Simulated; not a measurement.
LaNiC2: the effect of target pressure

The system is LaNiC2.

```
CELL_PARAMETERS angstrom
3.99680 0.00000 0.00000
0.00000 2.26940 3.05973
0.00000 -2.26940 3.05973
ATOMIC_POSITIONS crystal
La 0.00000 0.00054 0.00054
Ni 0.50000 0.61158 0.61158
C 0.50000 0.15180 0.45108
C 0.50000 0.45108 0.15180
```

The cell is a database's computed one.

Alike in all runs:

| Item | Value |
| --- | --- |
| Program | unnamed code |
| Task | relaxation of cell and atoms |
| Functional | r2SCAN |
| Potentials or basis | built-in PAW |
| Cutoff | 500 eV (not typed: the program's choice for these potentials) |
| k mesh | 7 × 7 × 7 |
| Occupations | fermi-dirac, width 0.05 eV |
| Spin | collinear spin, ferromagnetic start |
| Starting moments | [0.0, 1.0, 0.0, 0.0] μB |

Each run relaxes the cell or the atoms first.

```tsv
target pressure	relaxed volume (Å³/atom)
0 GPa	13.91
2 GPa	13.71
5 GPa	13.44
10 GPa	?
20 GPa	12.41
30 GPa	11.90
```

Problem. What does the run with target pressure 10 GPa give?

Solution. Relaxed volume 13.05 Å³/atom.

Worked out: In Murnaghan's law V^(-B') rises as a straight line in P. The other rows fit best with B' = 4.2, V0 = 13.91 Å³/atom and B0 = 136 GPa, which gives 13.05 Å³/atom at 10 GPa, against the run's 13.05.

Caveats: the magnetic or orbital state may not be the lowest; the plane-wave basis is chosen anew once the cell has moved, so the energies of steps on either side of that aren't comparable; the PAW data sets come from PBE, with cores solved anew for the run's functional, which leaves a small shift of forces and pressure; the starting moments weren't kept.

Cost: 6 timed runs behind this (r2SCAN cell relaxation; inputs of 4 atoms) took 2.8 to 4.7 min of wall time each (median 4.1 min), on 2 threads of Arm Neoverse V2. Launch command: `dft run input.yaml --threads 2 --pin off --max-ram 5632MiB --backend cpu --events-out ev --progress --plain --runs-dir out`. The hosts were shared, and the program was a development build.
